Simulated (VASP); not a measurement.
# C in VASP: further runs, part 2 of 2

VASP 6.6.1.

## Step 4: Single point, PBEsol (strained and moved within the space group)

File INCAR:

```
PREC = Accurate
ENCUT = 520
EDIFF = 1E-6
ISMEAR = 0
SIGMA = 0.1
LREAL = F
LASPH = T
NELM = 100
ALGO = Fast
ISIF = 2
LWAVE = F
LCHARG = F
GGA = PS
NBANDS = 11
```

File KPOINTS:

```
Automatic mesh
0
Gamma
  21 21 6
```

File POSCAR:

```
C
1.0
    2.4538859239      0.0000000000      0.0000000000
   -1.2269429620      2.1251275481      0.0000000000
    0.0000000000      0.0000000000      8.0044480213
C
2
Direct
    0.3333333300      0.6666666700      0.0000000000
    0.6666666700      0.3333333300      0.0000000000
```

Launch:

```sh
> cat potpaw_PBE.64/C/POTCAR > POTCAR
> mpirun -np 1 vasp_std > vasp.out
```

It took 72 s on 1 thread of Intel Xeon Platinum 8488C (Sapphire Rapids), shared host; peak memory 0.19 GiB.

The run converged. Its results:

| Quantity | Value |
| --- | --- |
| Free energy | -19.2818 eV |
| Band gap on the k mesh | none (metal or under the smearing width) |

Levels at points of the mesh, in eV from the Fermi level:
| k point | band 1 | band 2 | band 3 | band 4 | band 5 | band 6 | band 7 | band 8 | band 9 |
| --- | --- | --- | --- | --- | --- | --- | --- | --- | --- |
| (0.00, 0.00, 0.00) | -19.60 | -7.75 | -3.00 | -3.00 | 3.03 | 5.81 | 7.57 | 8.38 | 8.38 |
| (0.00, 0.00, 0.50) | -19.60 | -7.75 | -3.00 | -3.00 | 3.89 | 3.97 | 8.38 | 8.38 | 9.95 |

## Step 5: Single point, PBEsol (strained and moved within the space group)

File INCAR:

```
PREC     = Accurate       # precision mode
ENCUT    = 520            # plane-wave cutoff, eV
EDIFF    = 1E-6           # SCF threshold, eV
ISMEAR   = 0              # smearing method
SIGMA    = 0.1            # smearing width, eV
LREAL    = False          # projectors in reciprocal space
LASPH    = True           # aspherical terms in the spheres
NELM     = 100            # most SCF steps
ALGO     = Normal         # electronic algorithm
ISIF     = 2              # what is computed and relaxed
LWAVE    = False          # write WAVECAR
LCHARG   = False          # write CHGCAR
GGA      = PS             # functional
NBANDS   = 11             # bands
```

File KPOINTS:

```
regular mesh
0
Gamma
  21 21 6
```

File POSCAR:

```
C
1.0
    2.3755586575      0.0000000000      0.0000000000
   -1.1877793287      2.0572941456      0.0000000000
    0.0000000000      0.0000000000      8.3719091841
C
2
Direct
    0.3333333300      0.6666666700      0.0000000000
    0.6666666700      0.3333333300      0.0000000000
```

Launch:

```sh
> cat potpaw_PBE.64/C/POTCAR > POTCAR
> mpirun -np 1 vasp_std > vasp.out
```

It took 45 s on 1 thread of Intel Xeon Platinum 8488C (Sapphire Rapids), shared host; peak memory 0.19 GiB.

It converged, with:

```yaml
Free_energy: -19.1008 eV
Band_gap_on_the_k_mesh: none (metal or under the smearing width)
```

Levels at points of the mesh, in eV from the Fermi level:
| k point | band 2 | band 3 | band 4 | band 5 | band 6 | band 7 |
| --- | --- | --- | --- | --- | --- | --- |
| (0.00, 0.00, 0.00) | -8.43 | -2.94 | -2.94 | 2.77 | 5.24 | 6.83 |
| (0.00, 0.00, 0.50) | -8.43 | -2.94 | -2.94 | 3.53 | 3.60 | 9.00 |

## Step 6: Single point, PBEsol (strained and moved within the space group)

File INCAR:

```
SYSTEM = C
ALGO = Normal ; EDIFF = 1E-7
ENCUT = 520 ; GGA = PS
ISIF = 2 ; ISMEAR = 0
LASPH = .TRUE. ; LCHARG = .FALSE.
LREAL = .FALSE. ; LWAVE = .FALSE.
NBANDS = 11 ; NELM = 100
PREC = Accurate ; SIGMA = 0.1
```

File KPOINTS:

```
k-points
0
G
  21 21 6
  0 0 0
```

File POSCAR:

```
C
1.0
    2.4805108085      0.0000000000      0.0000000000
   -1.2402554043      2.1481853745      0.0000000000
    0.0000000000      0.0000000000      9.3754165537
C
2
Direct
    0.3333333300      0.6666666700      0.0000000000
    0.6666666700      0.3333333300      0.0000000000
```

Potentials or basis: VASP PAW PBE potentials, release 64 (C).

Launch:

```sh
> cat potpaw_PBE.64/C/POTCAR > POTCAR
> mpirun -np 1 vasp_std > vasp.out
```

Run time: 57 s. Hardware: 1 thread of Intel Xeon Platinum 8488C (Sapphire Rapids), shared host; peak memory 0.2 GiB.

It converged, with:

```
Free energy            : -19.2746 eV
Band gap on the k mesh : none (metal or under the smearing width)
```

Levels at points of the mesh, in eV from the Fermi level:
| k point | band 1 | band 2 | band 3 | band 4 | band 5 | band 6 | band 7 | band 8 |
| --- | --- | --- | --- | --- | --- | --- | --- | --- |
| (0.00, 0.00, 0.00) | -19.34 | -7.53 | -3.01 | -3.01 | 3.27 | 5.15 | 6.44 | 8.17 |
| (0.00, 0.00, 0.50) | -19.34 | -7.53 | -3.01 | -3.01 | 3.75 | 4.02 | 8.09 | 8.17 |

## Step 7: Single point, PBEsol (C replaced by Si, lengths x 1.276, strained and moved within the space group)

File INCAR:

```
SYSTEM = Si
  ALGO = Fast
  EDIFF = 1E-7
  ENCUT = 520
  GGA = PS
  ISIF = 2
  ISMEAR = 0
  LASPH = .True.
  LCHARG = .True.
  LELF = .True.
  LREAL = .False.
  LVHAR = .True.
  LWAVE = .False.
  NBANDS = 11
  NELM = 100
  PREC = Accurate
  SIGMA = 0.1
```

File KPOINTS:

```
k-points
0
Gamma
  6 6 2
  0 0 0
```

File POSCAR:

```
Si
1.0
    3.0436560092      0.0000000000      0.0000000000
   -1.5218280046      2.6358834244      0.0000000000
    0.0000000000      0.0000000000     10.5625928193
Si
2
Direct
    0.3333333300      0.6666666700      0.0000000000
    0.6666666700      0.3333333300      0.0000000000
```

Potentials or basis: VASP PAW PBE potentials, release 64 (Si).

Launch:

```sh
> cat potpaw_PBE.64/Si/POTCAR > POTCAR
> mpirun -np 1 vasp_std > vasp.out
```

It took 15 s on 1 thread of Intel Xeon Platinum 8488C (Sapphire Rapids), shared host; peak memory 0.18 GiB.

It converged, with:

| Property | Result |
| --- | --- |
| Free energy | -0.3715 eV |
| Band gap on the k mesh | none (metal or under the smearing width) |

Levels at points of the mesh, in eV from the Fermi level:
```
           k point  band 1  band 2  band 3  band 4  band 5  band 6  band 7  band 8  band 9
(0.00, 0.00, 0.00)  -14.76   -5.60    0.04    0.04    1.98    3.77    3.77    4.64    4.82
(0.50, 0.00, 0.00)  -10.34   -9.34   -2.53   -1.61    0.06    1.95    6.81    7.63    8.02
(0.00, 0.00, 0.50)  -14.76   -5.60    0.04    0.04    2.08    3.72    3.77    3.77    6.86
(0.50, 0.00, 0.50)  -10.34   -9.34   -2.53   -1.61    0.06    1.95    6.86    7.76    8.02
```

Caveat: the k mesh is coarse (spacing up to 0.40 Å⁻¹), so the values aren't converged.

## Step 8: Summary

| potentials or basis | cell | k mesh | mesh quality | gap on the mesh (eV) |
| --- | --- | --- | --- | --- |
| VASP PAW PBE potentials, release 64 (C) | strained and moved within a subgroup | 18 × 18 × 4 | not flagged | none |
| VASP PAW PBE potentials, release 64 (C) | strained and moved within the space group | 21 × 21 × 6 | not flagged | none |
| VASP PAW PBE potentials, release 64 (Si) | C replaced by Si, lengths x 1.276, strained and moved within the space group | 6 × 6 × 2 | coarse | none |

Alike in all rows: task single point; level PBEsol; no spin polarisation; cutoff (eV) 520; smearing gaussian 0.1 eV.

Caveats: some runs use coarse meshes.

Total energies depend on the potentials used, so only differences within one code and one set of settings carry meaning.
